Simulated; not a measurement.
The system is TePtSe.

```
Pt Te Se
1.0
     3.90767    0.00000    0.00000
    -1.95383    3.38414    0.00000
     0.00000    0.00000    5.34241
Pt Te Se
1 1 1
Direct
  0.33333 0.66667 0.99249
  0.00000 0.00000 0.25261
  0.66667 0.33333 0.75490
```

The cell comes from a database or a generator and needn't be the stable form of this composition.

```yaml
Program: an electronic-structure code
Task: relaxation of cell and atoms
Functional: PBEsol
Potentials_or_basis: all-electron LAPW, scalar-relativistic
Basis_error_allowed: 0.002 eV/atom
k_mesh: 8 × 8 × 5
Occupations: fermi-dirac, width 0.05 eV
Spin: no spin polarisation
```

At the start: volume 23.55 Å³/atom.

How do energy, volume and symmetry change on relaxing?

Over 9 steps the energy falls by 18.7 meV/atom and the volume is 21.84 Å³/atom (-7.3 %); space group P3m1 (No. 156, to 0.05 Å).

Step by step:
| step | energy change (eV) | largest force (eV/Å) | volume (Å³) |
| --- | --- | --- | --- |
| 1 | 0.0000 | 0.1077 | 70.65 |
| 2 | -0.0289 | 0.0756 | 64.87 |
| 3 | -0.0507 | 0.0636 | 65.98 |
| 4 | -0.0556 | 0.0458 | 65.30 |
| 5 | -0.0558 | 0.0168 | 65.55 |
| 6 | -0.0558 | 0.0103 | 65.50 |
| 7 | -0.0558 | 0.0067 | 65.51 |
| 8 | -0.0558 | 0.0002 | 65.51 |
| 9 | -0.0560 | 0.0001 | 65.51 |

Final structure:
```
CELL_PARAMETERS angstrom
3.91206 0.00000 0.00000
-1.95603 3.38794 0.00000
0.00000 0.00000 4.94260
ATOMIC_POSITIONS crystal
Pt 0.33333 0.66667 0.99061
Te 0.00000 0.00000 0.26965
Se 0.66667 0.33333 0.73973
```

Time and hardware: the PBEsol cell relaxation behind this (3 atoms in its input) took 3 min (wall time) on 2 threads of Arm Neoverse V1, with a peak memory of 0.56 GiB. The command was `dft run input.yaml --threads 2 --pin off --max-ram 8192MiB --backend cpu --events-out ev --progress --plain --runs-dir out`. The host was shared, and the program was a development build.
